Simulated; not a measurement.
BiSe (space group Fm-3m) relaxed with several functionals (plane waves to 420 eV, scalar-relativistic PAW, no spin-orbit coupling, symmetry kept). The database cell has 26.87 Å³/atom; its temperature or method isn't stated, so the comparison with it is no error of the functional. No moments.

```csv
functional,conventional cell,V (Å³/atom),against the database cell (%),gap on mesh (eV),largest moment (μB)
PBE,"a = 6.163 Å, b = 6.163 Å, c = 6.163 Å, α = 90.00°, β = 90.00°, γ = 90.00°",29.25,8.9,0.00,0.00
LDA,"a = 6.016 Å, b = 6.016 Å, c = 6.016 Å, α = 90.00°, β = 90.00°, γ = 90.00°",27.22,1.3,0.00,0.00
PBE+D3(BJ),"a = 6.077 Å, b = 6.077 Å, c = 6.077 Å, α = 90.00°, β = 90.00°, γ = 90.00°",28.06,4.4,0.00,0.00
```

 Spin polarisation was left out, and a magnetic state may lie lower.

Time and hardware: 3 of the runs behind this (inputs of 2 atoms) took 5.7 to 6.7 s of wall time each, on 1 to 2 threads of AMD EPYC 9R45 (Zen 5) or Arm Neoverse V1. The hosts were shared, and the program was a development build.
